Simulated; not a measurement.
# TePd: pressure against volume

A database entry relaxed whole under r2SCAN (P6_3/mmc):

```xyz
4
Lattice="4.1843 0.0000 0.0000 -2.0922 3.6237 0.0000 0.0000 0.0000 5.7411" Properties=species:S:1:pos:R:3 pbc="T T T"
Te    0.0000    2.4158    1.4353
Te    2.0922    1.2079    4.3059
Pd    0.0000    0.0000    0.0000
Pd    0.0000    0.0000    2.8706
```

The cell was scaled uniformly, its shape held, and the atoms relaxed at each volume with plane-wave PAW DFT (r2SCAN, 500 eV, 9×9×6 Γ-centred mesh, fermi-dirac occupations of width 0.100 eV; no spin, no spin-orbit coupling). One row is withheld.

```json
{"volume (Å³/atom)": "20.457", "energy over the lowest (meV/atom)": "28.2", "pressure (GPa)": "7.56"}
{"volume (Å³/atom)": "20.892", "energy over the lowest (meV/atom)": "11.8", "pressure (GPa)": "4.73"}
{"volume (Å³/atom)": "21.328", "energy over the lowest (meV/atom)": "2.7", "pressure (GPa)": "2.22"}
{"volume (Å³/atom)": "21.763", "energy over the lowest (meV/atom)": "0.0", "pressure (GPa)": "0.01"}
{"volume (Å³/atom)": "22.198", "energy over the lowest (meV/atom)": "3.0", "pressure (GPa)": "-1.95"}
{"volume (Å³/atom)": "22.633", "energy over the lowest (meV/atom)": "?", "pressure (GPa)": "?"}
{"volume (Å³/atom)": "23.069", "energy over the lowest (meV/atom)": "23.3", "pressure (GPa)": "-5.20"}
```

Question: Fit the pressures of the other rows to the third-order Birch-Murnaghan form.

Answer: With f = [(V₀/V)^(2/3) − 1]/2 and P = 3B₀f(1 + 2f)^(5/2)[1 + 3(B₀′ − 4)f/2], least squares gives V₀ = 21.76 Å³ an atom, B₀ = 104 GPa and B₀′ = 5.2; the rows miss the fit by less than 0.01 GPa. The slope of the energies differs from these pressures by 0.09 GPa, since they are taken to zero smearing while pressures follow the free energy.

Question: What does the withheld row hold?

Answer: The fit gives -3.68 GPa at 22.633 Å³; the run gave -3.68 GPa and 10.9 meV an atom.

Caveats: the shape of the cell was held, so B₀ is an upper bound where the axes differ in stiffness; 0 K, fixed nuclei; the symmetry was kept, and this need not be the phase that is stable at 0 K; one mesh for all volumes; pressure is positive in compression.

Timing: 8 timed runs behind this (inputs of 4 atoms) took 8.8 to 19 s of wall time each (median 9.4 s), on 2 threads of AMD EPYC 9R45 (Zen 5). Launch command: `dft run input.yaml --threads 2 --pin off --max-ram 5632MiB --backend cpu --events-out ev --progress --plain --runs-dir out`. The hosts were shared, so the times are rough. The program was a development build.
